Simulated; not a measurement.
# Ge: a single point and what it writes

One self-consistent run on Ge (a structure type of another compound, with these elements put in), nothing relaxed, to see gap or metal, charges, bonding, and the stress on the cell.

Computed, not measured: unnamed code, DFT, r2SCAN, no spin polarisation, plane waves, PAW.

## 1. The structure

It takes space group Fd-3m (No. 227, cubic). Conventional cell: a = 5.655 Å, b = 5.655 Å, c = 5.655 Å, α = 90.00°, β = 90.00°, γ = 90.00°. Ge (site symmetry -43m) has 4 Ge at 2.45 Å as nearest neighbours.

The coordinates stand in the input below.

It is a restart: the density comes from an earlier run on this cell.

## 2. The calculation

Contents of input.yaml:

```yaml
crystal:
  lattice:
    - [0.0, 2.827352, 2.827352]
    - [2.827352, 0.0, 2.827352]
    - [2.827352, 2.827352, 0.0]
  atoms:
    - { symbol: Ge, position: [0.0, 0.0, 0.0] }
    - { symbol: Ge, position: [0.25, 0.25, 0.25] }
  symmetry: { tolerance: 0.0003 }
kpoints:
  mp_grid: { grid: [8, 8, 8], shift: [0, 0, 0] }
  band_path:
    path:
      - [0.0, 0.0, 0.0]
      - [0.5, 0.0, 0.5]
      - [0.625, 0.25, 0.625]
      - [0.375, 0.375, 0.75]
      - [0.0, 0.0, 0.0]
      - [0.5, 0.5, 0.5]
      - [0.5, 0.25, 0.75]
      - [0.5, 0.0, 0.5]
    npoints: 8
magnetization:
  spin_polarized: false
scf:
  occupations: { method: tetrahedron }
  lower_state_search: "off"
  max_iter: 200
hamiltonian:
  pseudopotentials: { kind: paw }
  xc: r2scan
basis:
  ecutwfc: 500
  fft_grid_basis: typed
output:
  forces: true
  stress: true
  eigenvalues: true
  bader: true
  populations: true
  elf: true
  write_potential: true
  volumetric_format: npy
  dos:
    e_range: [-12, 8]
    de: 0.05
    projected: { site_lists: { Ge: [Ge] } }
checkpoint:
  read: saved_state
```

Before running it: what results should come out? Wanted: largest force; pressure; gap.

As calculated:

| quantity | value |
| --- | --- |
| largest force | 0.000 eV/Å |
| pressure | 0.7 GPa |
| gap (mesh and path) | 0.46 eV, direct |

There is a gap of 0.46 eV, direct at the points sampled; within 0.7 eV of the edges the states project mainly on Ge p (99 %) below and Ge p (52 %) and Ge s (42 %) above. Gaps from semilocal functionals tend to lie below the measured ones. At 0.7 GPa the cell is compressed and would expand. At the density minimum between Ge and Ge (2.45 Å) the ELF is 0.79 and the density 0.52 e/Å³, a shared, covalent-like contact.

Against the measured gap of Ge, 0.807 eV (direct; 300 K; “Electronic and optical properties of SixGe1-x-ySny alloys lattice-matched to Ge”, 2021, arxiv:2109.02782), the calculated 0.46 eV is off by -43.0 %. 3 values of this kind are on record (0.666 to 0.807 eV); this one was drawn at random among those near their median. The calculation is for zero temperature, without spin-orbit coupling, at a pressure of 0.7 GPa, and reads a Kohn-Sham gap on the points sampled.

Caveats: empty levels are not fully converged; forces and stress under tetrahedra may miss the slope of the energy.

**Sources of the measured values.**

The values are for bulk germanium in the cubic diamond structure (Fd-3m); all but the Raman line are taken from reference works and serve as general guides rather than fine tests. The room-temperature lattice constant is 0.5658 nm [5] and the density at 298 K is 5.3234 g/cm³ [6]; the two agree to within 0.1%. At room temperature the linear thermal expansion coefficient is 5.8 × 10⁻⁶ /K and the specific heat is 0.31 J/(g K) [7]. The room-temperature elastic constants are C11 = 1.289, C12 = 0.483 and C44 = 0.671, in units of 10¹² dyn/cm² [3]. Coherent inelastic neutron scattering at room temperature puts the zone-centre optical phonon at 9.02 ± 0.02 THz [1]. Micro-Raman scattering with 488 nm excitation gives 301 cm⁻¹ for the same mode in a bulk reference sample [8], which agrees within the neutron uncertainty. At X the neutron frequencies are 2.38 ± 0.02 THz (TA), 7.14 ± 0.02 THz (the degenerate LA/LO mode) and 8.17 ± 0.03 THz (TO) [1]. At L they are 1.87 ± 0.02 THz (TA), 6.63 ± 0.04 THz (LA), 7.27 ± 0.02 THz (the optical mode of L1 symmetry) and 8.55 ± 0.03 THz (TO) [1].

The fundamental gap is indirect, from Γ8 to L6, and magnetotransmission at 1.5 K gives 0.744 ± 0.001 eV [4]. The 1S indirect exciton, measured at 2.1 and 5.1 K, lies at 0.74046 ± 0.00003 eV [4], lower by the exciton binding energy of roughly 4 meV, so it is not itself the band gap. The direct gap at Γ, from magnetoabsorption, is 0.898 ± 0.001 eV at 1.5 K and 0.805 ± 0.001 eV at 293 K [4], a fall of 0.093 eV on warming. Electroreflectance at 10 K gives a valence-band spin-orbit splitting of 0.297 eV [4]. A static calculation without spin-orbit coupling misses the rise of the valence-band top by a third of this splitting, about 0.1 eV, as well as the zero-point lowering of the gaps, and both omissions make its gaps larger. The pressure coefficients are 5 × 10⁻⁶ eV cm²/kgf for the indirect gap and 12 × 10⁻⁶ eV cm²/kgf for the direct gap [9], or about 0.05 and 0.12 eV/GPa. The static dielectric constant at room temperature is 16.0 [7].

Cyclotron and magnetophonon resonance over 30–100 K give electron masses at the L minimum of 0.0807 ± 0.0008 m0 (transverse) and 1.57 ± 0.03 m0 (longitudinal) [2]. At 30 K the electron mass at Γ is 0.0380 ± 0.0005 m0 from piezomagnetoreflectance, and the split-off hole mass is 0.095 ± 0.007 m0 from piezomagnetoabsorption [2]. Cyclotron resonance at 4 K, with the field along [100], [110] and [111] in turn, gives heavy-hole masses of 0.284 ± 0.001, 0.352 ± 0.004 and 0.376 ± 0.001 m0, and light-hole masses of 0.0438 ± 0.0003, 0.0430 ± 0.0003 and 0.0426 ± 0.0002 m0 [2]. These hole masses describe orbits around the field direction, not the band curvature along it.

Sources

[1] a printed reference work, on heat capacities and phonon frequencies of group IV semiconductors
[2] a printed reference work, on effective masses and transport in group IV semiconductors
[3] a printed reference work, on silicon and semiconductor properties for mechanical sensors
[4] a printed reference work, on band gaps and excitons of Group IV semiconductors
[5] a printed reference work, on introduction to compound semiconductors and their properties
[6] a printed reference work, on unit conversions and silicon and germanium properties
[7] a printed reference work, on semiconductor property tables for germanium, silicon, gallium arsenide
[8] "Defect-free high Sn-content GeSn on insulator grown by rapid melting growth" (2016, doi:10.1038/srep38386)
[9] a printed reference work, on pressure dependence of semiconductor energy gaps

From “Electronic and optical properties of SixGe1-x-ySny alloys lattice-matched to Ge”, 2021, arxiv:2109.02782, for a bulk crystal of Ge at 300 K: band gap 0.807 eV (direct).

Timing: the run behind this (2 atoms in its input) took 27 s (wall time) on one thread (processor not recorded). The program was a development build.
